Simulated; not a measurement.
# Zr (P6_3/mmc): a series of runs

The runs below take Zr through relaxation of cell and atoms, with PBEsol.

Program: an electronic-structure code. These are calculated values, not measurements. Logs are shortened: lines on timing, memory, paths and dates and some standing lists are left out, and cuts for length are marked.

**1. The crystal as given**

It takes space group P6_3/mmc (No. 194, hexagonal). The conventional cell has a = 3.232 Å, b = 3.232 Å, c = 5.147 Å, α = 90.00°, β = 90.00°, γ = 120.00°. Around Zr (site symmetry -6m2) lie 12 Zr at 3.18 to 3.23 Å.

**2. Relaxation of cell and atoms, PBEsol, target pressure 20 GPa, at which the enthalpy is minimised**

The input, input.yaml:

```yaml
crystal:
  lattice:
    - [3.232, 0.0, 0.0]
    - [-1.616, 2.798994105, 0.0]
    - [0.0, 0.0, 5.147]
  atoms:
    - { symbol: Zr, position: [0.6666666667, 0.3333333333, 0.75] }
    - { symbol: Zr, position: [0.3333333333, 0.6666666667, 0.25] }
hamiltonian:
  xc: pbesol
  pseudopotentials: { kind: paw }
kpoints:
  mp_grid: { grid: [9, 9, 5] }
scf:
  occupations: { method: fermi_dirac, width: 0.05 }
output:
  forces: true
  stress: true
  eigenvalues: true
relax:
  f_tol: 0.01
  max_steps: 40
  cell: { stress_tol: 0.05, p_target: 20.0 }
```

Potentials or basis: built-in PAW.

Launch:

```sh
> dft run input.yaml --threads 2 --pin off --max-ram 5632MiB --backend cpu --events-out ev --progress --plain --runs-dir out
```

What it wrote:

```text
Warning: RAYON_NUM_THREADS=2 ignored (pool sized by the plan → 2); use --threads N
Engine: dft, x86_64-unknown-linux-gnu
Pseudopotentials: kind: paw
Pseudopotential: Zr, paw, valence charge 12, recommended cutoff 420 eV (normal), Zr.paw
Functional definition: PBEsol
  exchange = pbesol_x
  correlation = pbesol_c
Crystal: 2 atoms, lattice volume = 46.562 Å³
Basis set: ecut = 420 eV, 929 PW (Γ), exchange–correlation on 48×48×72 points (8 copies of the dense FFT grid, shifted against one another)
Bands: 16, of which v1, the nominal top of the filled ones, is band 12 counted from 1 (11 counted from 0)
Symmetry: 24 space group operations
Space group: P63/mmc (ITA 194), of the structure as read, at distance tolerance 3.6e-5 Å
k-points: 36 of 405
Non-local potential: Zr, projectors of the file, l = 0: 3, l = 1: 2, l = 2: 2, l = 3: 2
PAW form: soft (Blöchl's): semilocal exchange-correlation on the pseudo side does not see the compensation charge
PAW frozen core: Zr, regenerated for the run's functional, and the local potential with it (the file was generated under x = pbe(κ = 0.804, μ = 0.2195149727645171), c = pbe(β = 0.06672455060314922))
PAW one-centre angular grid: Zr, 590 points (default); XC on 64 Gauss nodes
Initial density: superposition of atomic densities (neutral atoms: chi_scale 0, normalization atom), corrected by the library's trained network
Initial wavefunctions: pseudopotential atomic-orbital guess
Functional: x = pbesol(κ = 0.804, μ = 0.12345679012345678), c = pbesol(β = 0.046)
SCF iter   1: F=—  HF=-8257.268026 eV  |F-HF|=—  |Δ(HF+E_count)|=         —  Δρ=3.48e-3  dr2=2.51e-3  ethr=1.77e-3  ⟨swp⟩=4.9  Hψ=2460  notcnv=0
preconditioner: auto → Kerker (q_TF=auto, 2.443 Å⁻¹)  [metal: Δε(μ)=0.042 eV  Ē_g=3.155 eV  σ=0.050 eV  W_gap=0.21  n_scr=10 (ndim 8)  ℏωp=15.4 eV  f_vac=0.000  D(μ)=2.03/eV (n_scr^D=22)]
SCF iter   2: F=—  HF=-8257.266725 eV  |F-HF|=—  |Δ(HF+E_count)|=   1.30e-3  Δρ=2.00e-3  dr2=7.83e-4  ethr=1.04e-5  ⟨swp⟩=2.8  Hψ=1254  notcnv=0
SCF iter   3: F=—  HF=-8257.266777 eV  |F-HF|=—  |Δ(HF+E_count)|=   5.21e-5  Δρ=2.11e-4  dr2=1.59e-5  ethr=3.26e-6  ⟨swp⟩=2.5  Hψ=814  notcnv=0
SCF iter   4: F=—  HF=-8257.266770 eV  |F-HF|=—  |Δ(HF+E_count)|=   6.55e-6  Δρ=7.44e-5  dr2=1.61e-6  ethr=6.60e-8  ⟨swp⟩=2.8  Hψ=948  notcnv=0
iter 5 did not close the SCF: its close was put off for the readings that it lacked (scf_convergence_deferred on its scf_iter line)
SCF iter   5: F=-8257.266770 eV  HF=-8257.266770 eV  |F-HF|=6.84e-9  |Δ(HF+E_count)|=   2.75e-7  Δρ=8.55e-6  dr2=2.78e-8  ethr=6.72e-9  ⟨swp⟩=2.3  Hψ=938  notcnv=0
SCF iter   6: F=-8257.266770 eV  HF=-8257.266770 eV  |F-HF|=9.55e-10  |Δ(HF+E_count)|=   2.99e-9  Δρ=2.32e-6  dr2=1.74e-9  ethr=1.16e-10  ⟨swp⟩=1.5  Hψ=1773  notcnv=0
SCF 1 converged in 6 iterations: F = -8257.266770 eV  dr2 = 1.74e-9
relax step   1: F+E_penalty+E_count = -8257.26676994 eV  Δ(F+E_penalty+E_count) = +0.000e0 eV  max|allowed force component| = 1.503e-17 eV/Å  Δτ_max = 0.0000 Å  P = -3.283 GPa  Ω = 46.562 Å³  (6 SCF iters, dr2 threshold 1.00e-7 eV, accepted)
Crystal: 2 atoms, lattice volume = 40.169 Å³
Basis set: ecut = 420 eV, 773 PW (Γ), exchange–correlation on 48×48×72 points (8 copies of the dense FFT grid, shifted against one another)
Initial density: handed on by an earlier stage of this run
Initial wavefunctions: those handed on with the density
iter 1 solved again at ethr=7.76e-6 eV; its pass at ethr=3.10e-3 eV (dr2=1.86e-3 eV) is discarded
SCF iter   1: F=—  HF=-8257.099070 eV  |F-HF|=—  |Δ(HF+E_count)|=         —  Δρ=2.96e-3  dr2=1.93e-3  ethr=7.76e-6  ⟨swp⟩=2.2  Hψ=4220  notcnv=0
preconditioner: auto → none  [metal: Δε(μ)=0.069 eV  Ē_g=3.555 eV  σ=0.050 eV  W_gap=0.30  n_scr=8 (ndim 8)  ℏωp=16.6 eV  f_vac=0.000  D(μ)=1.99/eV (n_scr^D=22)]
SCF iter   2: F=—  HF=-8257.099195 eV  |F-HF|=—  |Δ(HF+E_count)|=   1.25e-4  Δρ=1.10e-3  dr2=1.96e-4  ethr=7.76e-6  ⟨swp⟩=2.6  Hψ=977  notcnv=0
SCF iter   3: F=—  HF=-8257.099432 eV  |F-HF|=—  |Δ(HF+E_count)|=   2.36e-4  Δρ=2.30e-4  dr2=7.49e-6  ethr=8.16e-7  ⟨swp⟩=2.2  Hψ=975  notcnv=0
iter 4 did not close the SCF: its close was put off for the readings that it lacked (scf_convergence_deferred on its scf_iter line)
SCF iter   4: F=-8257.099448 eV  HF=-8257.099448 eV  |F-HF|=1.25e-8  |Δ(HF+E_count)|=   1.60e-5  Δρ=1.52e-5  dr2=2.82e-8  ethr=3.12e-8  ⟨swp⟩=2.2  Hψ=709  notcnv=0
iter 5 did not close the SCF: its close was put off for the readings that it lacked (scf_convergence_deferred on its scf_iter line)
SCF iter   5: F=-8257.099448 eV  HF=-8257.099448 eV  |F-HF|=1.13e-10  |Δ(HF+E_count)|=   2.09e-8  Δρ=2.98e-6  dr2=7.92e-10  ethr=1.17e-10  ⟨swp⟩=2.3  Hψ=963  notcnv=0
SCF iter   6: F=-8257.099448 eV  HF=-8257.099448 eV  |F-HF|=1.09e-11  |Δ(HF+E_count)|=  3.82e-11  Δρ=4.07e-7  dr2=2.81e-11  ethr=3.30e-12  ⟨swp⟩=1.0  Hψ=1729  notcnv=0
[... 51 lines left out ...]
SCF iter   3: F=-8256.916648 eV  HF=-8256.916648 eV  |F-HF|=1.13e-9  |Δ(HF+E_count)|=   5.58e-9  Δρ=4.60e-6  dr2=2.42e-9  ethr=3.91e-10  ⟨swp⟩=2.0  Hψ=684  notcnv=0
iter 4 did not close the SCF: its close was put off for the readings that it lacked (scf_convergence_deferred on its scf_iter line)
SCF iter   4: F=-8256.916648 eV  HF=-8256.916648 eV  |F-HF|=1.09e-11  |Δ(HF+E_count)|=   1.16e-9  Δρ=3.04e-7  dr2=1.28e-11  ethr=1.01e-11  ⟨swp⟩=2.0  Hψ=983  notcnv=0
iter 5 did not close the SCF: its close was put off for the readings that it lacked (scf_convergence_deferred on its scf_iter line)
SCF iter   5: F=-8256.916648 eV  HF=-8256.916648 eV  |F-HF|=1.82e-12  |Δ(HF+E_count)|=  1.46e-11  Δρ=4.82e-8  dr2=5.95e-13  ethr=1.00e-12  ⟨swp⟩=1.0  Hψ=576  notcnv=0
iter 6 did not close the SCF: its close was put off for the readings that it lacked (scf_convergence_deferred on its scf_iter line)
SCF iter   6: F=-8256.916648 eV  HF=-8256.916648 eV  |F-HF|=0.00e0  |Δ(HF+E_count)|=    0.00e0  Δρ=6.46e-9  dr2=6.74e-15  ethr=1.00e-12  ⟨swp⟩=1.0  Hψ=576  notcnv=0
SCF iter   7: F=-8256.916648 eV  HF=-8256.916648 eV  |F-HF|=1.82e-12  |Δ(HF+E_count)|=  3.64e-12  Δρ=1.37e-9  dr2=3.95e-16  ethr=1.00e-12  ⟨swp⟩=1.0  Hψ=1296  notcnv=0
SCF 6 converged in 7 iterations: F = -8256.916648 eV  dr2 = 3.95e-16
relax step   6: F+E_penalty+E_count = -8256.91664778 eV  Δ(F+E_penalty+E_count) = -4.001e-3 eV  max|allowed force component| = 1.110e-16 eV/Å  Δτ_max = 0.0000 Å  P = +20.002 GPa  Ω = 38.309 Å³  energy of the carried Pulay correction = +8.235e-4 eV  (7 SCF iters, dr2 threshold 7.12e-8 eV, accepted)
Initial wavefunctions: pseudopotential atomic-orbital guess (no wavefunctions were taken with the density)
iter 1 solved again at ethr=8.08e-8 eV; its pass at ethr=3.10e-3 eV (dr2=1.94e-5 eV) is discarded
SCF iter   1: F=—  HF=-8256.916077 eV  |F-HF|=—  |Δ(HF+E_count)|=         —  Δρ=1.29e-4  dr2=6.42e-7  ethr=8.08e-8  ⟨swp⟩=3.4  Hψ=4155  notcnv=0
SCF iter   2: F=—  HF=-8256.916074 eV  |F-HF|=—  |Δ(HF+E_count)|=   2.80e-6  Δρ=6.35e-5  dr2=1.42e-7  ethr=2.68e-9  ⟨swp⟩=2.0  Hψ=875  notcnv=0
SCF iter   3: F=—  HF=-8256.916075 eV  |F-HF|=—  |Δ(HF+E_count)|=   2.46e-7  Δρ=4.01e-6  dr2=1.75e-9  ethr=5.92e-10  ⟨swp⟩=2.2  Hψ=1006  notcnv=0
SCF iter   4: F=—  HF=-8256.916075 eV  |F-HF|=—  |Δ(HF+E_count)|=  8.88e-10  Δρ=8.07e-7  dr2=6.22e-11  ethr=7.29e-12  ⟨swp⟩=2.0  Hψ=988  notcnv=0
iter 5 did not close the SCF: its close was put off for the readings that it lacked (scf_convergence_deferred on its scf_iter line)
SCF iter   5: F=-8256.916075 eV  HF=-8256.916075 eV  |F-HF|=1.82e-12  |Δ(HF+E_count)|=  3.82e-11  Δρ=1.02e-7  dr2=1.19e-12  ethr=1.00e-12  ⟨swp⟩=1.0  Hψ=576  notcnv=0
SCF iter   6: F=-8256.916075 eV  HF=-8256.916075 eV  |F-HF|=0.00e0  |Δ(HF+E_count)|=  5.46e-12  Δρ=7.88e-9  dr2=5.72e-15  ethr=1.00e-12  ⟨swp⟩=3.3  Hψ=2171  notcnv=0
SCF 7 converged in 6 iterations: F = -8256.916075 eV  dr2 = 5.72e-15
relax step   7: F+E_penalty+E_count = -8256.91607465 eV  Δ(F+E_penalty+E_count) = +5.731e-4 eV  max|allowed force component| = 1.365e-16 eV/Å  Δτ_max = 0.0000 Å  P = +19.996 GPa  Ω = 38.309 Å³  stress off target by 4.04e-3 GPa  SCF on the basis re-selected at this cell (its energy is not comparable with the rows above)  (6 SCF iters)
basis re-selected at this cell: Δ(F+E_penalty+E_count) = +5.731e-4 eV, ΔP = -0.006 GPa vs the last step (what re-selecting the basis moved, of the pressure what is left beyond the Pulay correction that the steps carried, after the strain that the cell walked since its last selection, with what the two solves' SCF thresholds leave and, on support functions, any second-order correction that the steps lacked; it is no measure of the basis error at this ecutwfc). This SCF's stress stands 4.04e-3 GPa from its target on what of the cell is left free (relax.cell.stress_tol is 5.00e-2 GPa) and its largest allowed force component is 1.36e-16 eV/Å (relax.f_tol is 1.00e-2 eV/Å): within both
SCF converged after 6 iterations
Free energy (F): -8256.916075 eV
Harris-Foulkes:  -8256.916075 eV  (|F-HF|=0.00e0)
Internal energy: -8256.898409 eV  (E = F + TS)
E sigma→0 (E₀):  -8256.907242 eV
Entropy (-TS):   -0.017666 eV (-8.833 meV/atom)
Fermi energy:    17.299356 eV
--- Per-component energies (eV) ---
  E_band       = -109.053150
  E_kinetic    = 677.421181
  E_local      = -1071.056243  (includes V_loc(G=0)·N_el)
  E_nonlocal   = 166.503402
  E_hartree    = 334.422192
  E_xc         = -324.748776
  E_vxc        = -385.833437  (∫ρ·V_xc dr)
  E_paw        = -5801.524410  (= ΣΔE_a)
  E_vpaw       = -164.932485  (= ΣTr[D̂ρ^β])
  E_aug_tail   = 0.000047  (compensation charges beyond the density's cutoff)
  E_ewald      = -2238.247242
  E_core_change = 0.331441  (= ΣΔE_core)
  E_smearing   = -0.017666  (= −TS)
  E_closure    = 0.000000  (closes the sum)
  Σ components = -8256.916075   (vs F -8256.916075, Δ=0.00e0)
--- Forces (eV/Å), atoms counted from 1 ---
  atom   1  Zr     0.00000000     0.00000000    -0.00000000
  atom   2  Zr    -0.00000000    -0.00000000     0.00000000
  max |Σ_I F_I| component: 1.85e-17 eV/Å
--- Stress (GPa, compression-positive) ---
       19.995992       0.000000      -0.000000
        0.000000      19.995992      -0.000000
       -0.000000      -0.000000      19.995957
  P = ⅓ Tr σ = 19.9960 GPa (199.960 kbar)
--- Band table (eV; the first three rows and the last of 36) ---
  k-point 0: bands = ["-31.1152", "-30.8122", "-10.0443", "-8.4605", "-8.4605", "-8.3043", "-8.2496", "-8.2496", "11.4146", "13.7414", "18.0105", "18.2288", "18.2288", "19.0366", "19.0366", "19.1338"]
  k-point 1: bands = ["-31.0871", "-30.8420", "-9.8920", "-8.4871", "-8.4407", "-8.4407", "-8.2701", "-8.2701", "11.8094", "13.7875", "17.7479", "18.1126", "18.1126", "18.4314", "18.7913", "18.7913"]
  k-point 2: bands = ["-31.0128", "-30.9192", "-9.4813", "-8.9464", "-8.3884", "-8.3884", "-8.3232", "-8.3232", "12.7830", "13.6322", "17.2661", "17.3735", "18.0864", "18.0864", "18.3514", "18.3514"]
  k-point 35: bands = ["-30.7221", "-30.7221", "-9.6446", "-9.6446", "-9.4146", "-9.2518", "-8.6175", "-8.6175", "15.4594", "15.5022", "15.5022", "16.0621", "17.5613", "17.5613", "19.3435", "20.0173"]
--- Relaxed structure (6 steps of the walk, 6 accepted, 1 SCFs on fresh bases) ---
  F+E_penalty+E_count = -8256.91607465 eV   max|allowed force component| = 1.365e-16 eV/Å   (the final SCF, on the basis selected at the relaxed cell)
  cell:  # Å, volume = 38.3095 Å³
    - [2.9941582529659065, -1.8455737023806404e-33, -9.263914873277827e-34]
    - [-1.4970791264829533, 2.593017110019309, 4.616348904306705e-34]
    - [-1.4752899088189239e-33, -2.870213830387011e-36, 4.934302666008111]
  atoms:
    - { symbol: Zr, position: [0.6666666666666666, 0.3333333333333333, 0.75] }
    - { symbol: Zr, position: [0.3333333333333333, 0.6666666666666666, 0.25] }
```

It took 2.2 s on 2 threads of AMD EPYC 9R45 (Zen 5), shared host; peak memory 0.41 GiB.

What came out:

- Free energy: -8256.9161 eV
- Relaxed volume: 19.15 Å³/atom
- Relaxed cell: a = 2.994 Å, b = 2.994 Å, c = 4.934 Å, α = 90.00°, β = 90.00°, γ = 120.00°
- Space group after relaxing (to 0.05 Å): P6_3/mmc (No. 194)
- Energy change on relaxing (the enthalpy is what falls): +175.3 meV/atom
- Ionic steps: 7
- Pressure after relaxing: 20.0 GPa
- Band gap on the k mesh: none (metal or under the smearing width)

The path:
```
step  energy change (eV)  largest force (eV/Å)  volume (Å³)
   1              0.0000                0.0000        46.56
   2              0.1673                0.0000        40.17
   3              0.3912                0.0000        38.01
   4              0.3541                0.0000        38.28
   5              0.3541                0.0000        38.28
   6              0.3501                0.0000        38.31
   7              0.3507                0.0000        38.31
```

Final structure:
```
CELL_PARAMETERS angstrom
2.99416 0.00000 0.00000
-1.49708 2.59302 0.00000
0.00000 0.00000 4.93430
ATOMIC_POSITIONS crystal
Zr 0.66667 0.33333 0.75000
Zr 0.33333 0.66667 0.25000
```

Caveat: the volume moved by over 15 %; the plane-wave basis is chosen anew once the cell has moved, so the energies of steps on either side of that aren't comparable; the PAW data sets come from PBE, with cores solved anew for the run's functional, which leaves a small shift of forces and pressure.

**3. Relaxation of cell and atoms, PBEsol, target pressure 30 GPa, at which the enthalpy is minimised**

Changes to input.yaml since step 2:

```diff
@@ -22,2 +22,2 @@
   max_steps: 40
-  cell: { stress_tol: 0.05, p_target: 20.0 }
+  cell: { stress_tol: 0.05, p_target: 30.0 }
```

Potentials or basis: built-in PAW.

Launch:

```sh
> dft run input.yaml --threads 2 --pin off --max-ram 5632MiB --backend cpu --events-out ev --progress --plain --runs-dir out
```

Run time: 2.2 s. Hardware: 2 threads of AMD EPYC 9R45 (Zen 5), shared host; peak memory 0.4 GiB.

Results (log left out):

```
Free energy                                            : -8256.5876 eV
Relaxed volume                                         : 18.10 Å³/atom
Relaxed cell                                           : a = 2.931 Å, b = 2.931 Å, c = 4.864 Å, α = 90.00°, β = 90.00°, γ = 120.00°
Space group after relaxing (to 0.05 Å)                 : P6_3/mmc (No. 194)
Energy change on relaxing (the enthalpy is what falls) : +339.6 meV/atom
Ionic steps                                            : 7
Pressure after relaxing                                : 30.0 GPa
Band gap on the k mesh                                 : none (metal or under the smearing width)
```

Step by step:
```csv
step,energy change (eV),largest force (eV/Å),volume (Å³)
1,0.0000,0.0000,46.56
2,0.1703,0.0000,40.14
3,0.8710,0.0000,35.26
4,0.6640,0.0000,36.27
5,0.6732,0.0000,36.22
6,0.6785,0.0000,36.19
7,0.6792,0.0000,36.19
```

Final structure:
```
CELL_PARAMETERS angstrom
2.93123 0.00000 0.00000
-1.46561 2.53852 0.00000
0.00000 0.00000 4.86361
ATOMIC_POSITIONS crystal
Zr 0.66667 0.33333 0.75000
Zr 0.33333 0.66667 0.25000
```

Levels at points of the mesh, in eV from the Fermi level:
```
           k point  band 10  band 11  band 12  band 13  band 14  band 15
(0.00, 0.00, 0.00)    -3.69     0.63     0.95     0.95     1.80     1.80
```

Caveat: the volume moved by over 15 %; the plane-wave basis is chosen anew once the cell has moved, so the energies of steps on either side of that aren't comparable; the PAW data sets come from PBE, with cores solved anew for the run's functional, which leaves a small shift of forces and pressure.
